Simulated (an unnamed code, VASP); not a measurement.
# Si62As (As-vacancy pair (E centre) in Si): VASP beside the unnamed code, part 2 of 2

Aim: how closely do two programs agree when they are given the same cell, functional and k mesh? The cell is taken from a series of runs on this material, whose earlier steps may have relaxed, scaled, displaced or heated it; both programs get it as it stands.

VASP 6.6.1 and the unnamed code.

So far: The starting structure; the unnamed code: single point, PBEsol.

## 3. VASP: single point, PBEsol

Level of this step: PBEsol, spin-polarised from a ferromagnetic start; plane waves and PAW (Si, As) (VASP).

The same cell, functional, mesh and smearing now go to VASP, with its own data sets.

Lines of VASP's logs that name or quote its potential files are left out.

Input file INCAR:

```
SYSTEM = Si62As
PREC = Accurate
ENCUT = 400
EDIFF = 1E-06
NELM = 200
ISMEAR = -1
SIGMA = 0.01
LREAL = Auto
ALGO = Normal
GGA = PS
NBANDS = 176
ISPIN = 2
MAGMOM = 0 0.01 0 0.01 0.01 0.01 0 0 0 0 0 0 0.01 0 0 0 0 0 0.01 0 0.01 0 0 0.01 0.04 0 0 0 0 0.01 0 0 0 0 0.01 0 0 0 0.01 0.12 0.01 0.01 0 0.01 0 0.01 0.04 0.01 0 0 0 0 0 0.01 0 0 0 0 0 0 0 0 0.02
LORBIT = 11
LWAVE = .FALSE.
LCHARG = .FALSE.
ISIF = 2
ISYM = 0
NUPDOWN = 1
LASPH = .TRUE.
GGA_COMPAT = .FALSE.
KPAR = 4
```

Input file POSCAR:

```
Si62As
1.0
   10.8660954227      0.0000000000      0.0000000000
    0.0000000000     10.8660954227      0.0000000000
    0.0000000000      0.0000000000     10.8660954227
Si As
62 1
Direct
    0.9981628553      0.0002692171      0.2477597338
    0.9996060784      0.2483456478      0.9996159638
    0.2477800429      0.0002248036      0.9981045657
    0.1264973824      0.1255074138      0.3695573255
    0.1266602951      0.3690537339      0.1266472896
    0.3696167791      0.1255037893      0.1264041071
    0.9992822901      0.9986899787      0.7481967796
    0.0023336829      0.2498539034      0.4966577692
    0.2494329032      0.0005063066      0.4978380623
    0.2506335463      0.2495454095      0.7469830403
    0.1238985794      0.1252279692      0.8719942721
    0.1364558266      0.3750494354      0.6124245107
    0.3760370012      0.1250743220      0.6222932954
    0.3744634740      0.3746317856      0.8741425622
    0.0010872354      0.4972530211      0.2488011547
    0.9982274545      0.7475532737      0.9981697907
    0.2488952764      0.4971589230      0.0010452627
    0.2471207582      0.7526440139      0.2471337881
    0.1294607489      0.6215832304      0.3721362124
    0.1217275880      0.8756887531      0.1217284721
    0.3721312990      0.6217873112      0.1292411735
    0.3744920683      0.8742037899      0.3744478468
    0.0040851896      0.4975278911      0.7447066390
    0.0014656747      0.7465357607      0.4991814483
    0.2719758508      0.4956917908      0.4799446667
    0.2495580228      0.7477187092      0.7482216489
    0.1249218583      0.6223924385      0.8739841493
    0.1250305523      0.8738904391      0.6231905793
    0.3757566984      0.6231964934      0.6216645166
    0.3738077875      0.8730686798      0.8755761118
    0.4978623152      0.0005456195      0.2493987767
    0.4966923832      0.2499138990      0.0022623230
    0.7482868610      0.9986727807      0.9992686700
    0.7469730783      0.2496218231      0.2506736757
    0.6221539228      0.1252230709      0.3760303394
    0.6125928900      0.3750721431      0.1362425945
    0.8719811889      0.1252453585      0.1239527110
    0.8742688549      0.3746418125      0.3744008080
    0.4998871789      0.9993528630      0.7504464965
    0.4930151244      0.2553965693      0.4932436582
    0.7504427164      0.9993744626      0.4997956849
    0.7491003718      0.2492712591      0.7490822632
    0.6234822460      0.1255364163      0.8760469607
    0.6223427610      0.3714985936      0.6223092365
    0.8760052719      0.1255539447      0.6234168930
    0.8749792117      0.3734593251      0.8747644180
    0.4804176132      0.4962485813      0.2713099330
    0.4992287929      0.7466294891      0.0013350333
    0.7448918595      0.4974825521      0.0038587432
    0.7482900139      0.7478061654      0.2494967676
    0.6218015183      0.6232958074      0.3757488831
    0.6232100179      0.8739530868      0.1249873222
    0.8739912450      0.6224181516      0.1248187168
    0.8756896796      0.8730477862      0.3737117385
    0.4998163083      0.4983492149      0.7481325647
    0.5009360020      0.7515788610      0.5009113359
    0.7482073353      0.4982855613      0.4997262947
    0.7500035745      0.7474258581      0.7499326976
    0.6238594969      0.6224542490      0.8752532372
    0.6262214992      0.8752613348      0.6261819056
    0.8752916111      0.6224408808      0.6237953911
    0.8740532616      0.8739232353      0.8739753125
    0.2676304341      0.2659395669      0.2676329756
```

Input file KPOINTS:

```
Points of the shifted mesh
8
Reciprocal
 0.2500000000  0.2500000000  0.2500000000 1
 0.2500000000  0.2500000000  0.7500000000 1
 0.2500000000  0.7500000000  0.2500000000 1
 0.2500000000  0.7500000000  0.7500000000 1
 0.7500000000  0.2500000000  0.2500000000 1
 0.7500000000  0.2500000000  0.7500000000 1
 0.7500000000  0.7500000000  0.2500000000 1
 0.7500000000  0.7500000000  0.7500000000 1
```

PAW data sets: Si and As (PBE family, release 64).

Run with:

```sh
mpirun -np 8 vasp_std
```

Numbers of over 12 decimals in the logs are rounded to 6 here.

The program printed:

```text
[banner, memory and clock lines left out]
running    8 mpi-ranks, on    1 nodes
[...]
|                                                                             |
|           W    W    AA    RRRRR   N    N  II  N    N   GGGG   !!!           |
|           W    W   A  A   R    R  NN   N  II  NN   N  G    G  !!!           |
|           W    W  A    A  R    R  N N  N  II  N N  N  G       !!!           |
|           W WW W  AAAAAA  RRRRR   N  N N  II  N  N N  G  GGG   !            |
|           WW  WW  A    A  R   R   N   NN  II  N   NN  G    G                |
|           W    W  A    A  R    R  N    N  II  N    N   GGGG   !!!           |
|                                                                             |
|     For optimal performance we recommend to set                             |
|       NCORE = 2 up to number-of-cores-per-socket                            |
|     NCORE specifies how many cores store one orbital (NPAR=cpu/NCORE).      |
|     This setting can greatly improve the performance of VASP for DFT.       |
[...]
|                                                                             |
|     You enforced a specific xc type in the INCAR file but a different       |
|     [... a line on the potential file left out ...]
|     I HOPE YOU KNOW WHAT YOU ARE DOING!                                     |
|                                                                             |

 LDA part: xc-table for (Slater+PW92), standard interpolation
 POSCAR, INCAR and KPOINTS ok, starting setup
[...]
entering main loop
       N       E                     dE             d eps       ncg     rms          rms(c)
DAV:   1     0.516745335257E+03    0.51675E+03   -0.81737E+04  5632   0.963E+02
DAV:   3    -0.363955409885E+03   -0.55955E+02   -0.54939E+02  7024   0.380E+01
DAV:   4    -0.365287065318E+03   -0.13317E+01   -0.13224E+01  6976   0.703E+00
DAV:   5    -0.365325376024E+03   -0.38311E-01   -0.38249E-01  6936   0.111E+00    0.272E+01
[...]
DAV:  13    -0.358587644695E+03   -0.36833E-04   -0.80812E-05  6952   0.179E-02    0.360E-02
DAV:  14    -0.358587658802E+03   -0.14108E-04   -0.31969E-05  6424   0.104E-02    0.945E-03
DAV:  15    -0.358587657949E+03    0.85333E-06   -0.36693E-06  6120   0.394E-03
   1 F= -.35858766E+03 E0= -.35858735E+03  d E =-.619842E-03  mag=     1.0000
```

Hardware: 8 MPI ranks of AMD EPYC 9R45 (Zen 5), shared host.

Parts of OUTCAR (step 3):

```text
  FREE ENERGIE OF THE ION-ELECTRON SYSTEM (eV)
  ---------------------------------------------------
  free  energy   TOTEN  =      -358.5876579491 eV

  energy  without entropy=     -358.5870381071  energy(sigma->0) =     -358.58734803

 magnetization (x)
# of ion       s       p       d       tot
------------------------------------------
    1        0.000   0.003   0.000   0.003
    2        0.000   0.004   0.000   0.004
    3        0.000   0.003   0.000   0.003
    4        0.000   0.005   0.000   0.005
    5        0.001   0.010   0.000   0.012
    6        0.000   0.005   0.000   0.005
    7        0.000   0.002   0.000   0.002
    8        0.000   0.001   0.000   0.001
    9        0.000   0.000   0.000   0.000
   10       -0.000   0.000   0.000   0.000
   11        0.000   0.001   0.000   0.001
   12        0.001   0.002   0.000   0.004
   13        0.001   0.006   0.000   0.007
[...]
--------------------------------------------------
tot          0.085   0.317   0.002   0.404

[... 1 further part left out ...]
```

The run ends at a pressure of -1.01 GPa, with forces up to 0.23 eV/Å.

## 4. Differences

Known differences besides the potentials themselves: VASP starts from the moments at which the unnamed code ended; the data sets hold 263 valence electrons in the unnamed code (on its default PAW (the set named soft_2) files) and 253 in VASP; the cutoff is 420 eV in the unnamed code and 400 eV in VASP (PREC = Accurate, projectors in real space); the unnamed code makes its cores anew for this functional, VASP keeps those of its PBE data sets; site moments are counted in spheres of each program's own size. Total energies have different zeros and are not compared.

The two programs side by side:

```csv
quantity,unnamed code,VASP,difference
"total moment, fixed by the input (μB)",1.00,1.00,0.00
moment on Si40 (μB),0.12,0.11,0.00
```

Forces on 9 of the 63 atoms, those with the largest forces and the largest differences (eV/Å; atoms numbered as in POSCAR):

```csv
atom,"unnamed code x, y, z","VASP x, y, z"
Si4,"-0.019, -0.011, 0.033","-0.032, -0.025, 0.041"
Si6,"0.029, -0.008, -0.016","0.037, -0.022, -0.029"
Si12,"-0.027, 0.181, 0.027","-0.026, 0.185, 0.027"
Si23,"0.029, -0.156, -0.004","0.028, -0.159, -0.005"
Si36,"0.030, 0.181, -0.027","0.031, 0.185, -0.027"
Si46,"-0.028, 0.227, -0.026","-0.028, 0.230, -0.025"
Si47,"0.047, -0.141, 0.047","0.042, -0.149, 0.049"
Si49,"-0.005, -0.153, 0.032","-0.005, -0.155, 0.031"
As63,"-0.161, -0.128, -0.167","-0.142, -0.104, -0.147"
```

The forces differ by 4.0 meV/Å r.m.s., which is 8.5 % of the r.m.s. force of 0.048 eV/Å (both taken over all components).

## 5. What came out

```json
{
 "r.m.s. force difference (single point, PBEsol)": "4.0 meV/Å"
}
```

In words: The r.m.s. force difference is 4.0 meV/Å (single point, PBEsol), within the 12 meV/Å picked in this series as the mark of a large difference. The data sets hold unlike numbers of valence electrons (263 in the unnamed code and 253 in VASP), so part of the differences may come from the potentials. Such differences can come from data sets, numerical settings and the points named under the comparisons, not from the functional's error against experiment.

[Lines on the potential files, build, host, timing and source positions are cut from VASP's logs without a mark.]

[Logs are printed without paths, hosts, clocks, repeated set-up lines and the standing remarks that a program may print on its own settings, such as how far it seeks lower states.]

[Hosts, paths, dates, database ids (printed as entryN), source tags and the programs' standing remarks are cut or masked in the printed files.]

[VASP runs that did not converge can be left out without a line of their own.]
